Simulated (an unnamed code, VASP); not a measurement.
## CoSn2 in VASP and in the unnamed code

```
Co Sn
1.0
    -3.19027    3.19027    2.74108
     3.19027   -3.19027    2.74108
     3.19027    3.19027   -2.74108
Co Sn
2 4
Direct
  0.25000 0.25000 0.00000
  0.75000 0.75000 0.00000
  0.66616 0.16616 0.83232
  0.16616 0.33384 0.50000
  0.33384 0.83384 0.16768
  0.83384 0.66616 0.50000
```

Alike in both runs: functional PBE; k mesh 8 × 8 × 8; occupations gaussian, width 0.1 eV; no spin polarisation.

The unnamed code relaxed the structure, and its values are those at the end. VASP's run is a single point on that final structure, the one shown.

|  | VASP | unnamed code |
| --- | --- | --- |
| version | VASP 6.6.1 | unnamed code |
| potentials or method | VASP PAW PBE potentials, release 64 (Co, Sn_d) | scalar-relativistic, plane waves, PAW |
| plane-wave cutoff (eV) | 520 | 420 |
| valence electrons in the cell | 74 | 90 |

VASP gave:

```
gap on the k mesh at the Fermi level (eV) : none
pressure (GPa)                            : -0.2
rms of the force components (eV/Å)        : 0.005
```

Estimate the unnamed code's values.

gap on the k mesh at the Fermi level (eV): none; pressure (GPa): 0.0; rms of the force components (eV/Å): 0.002.

A gap of «none» marks a metal or a gap that the smearing closes. The two sets of potentials don't hold the same shells in valence.

Spin polarisation is off, so any magnetic state and its effect on volume and gap are missing.

Run times:

- unnamed code: 81 s of wall time on 2 threads (processor not recorded), started by `dft run input.yaml --threads 2 --pin off --max-ram 5120MiB --backend cpu --events-out ev --progress --plain --runs-dir out`.

Each time is that of a single run on a shared host, so it is rough. The unnamed code's time covers its whole relaxation, of 6 steps. The unnamed code was a development build. These times show the scale of the cost.
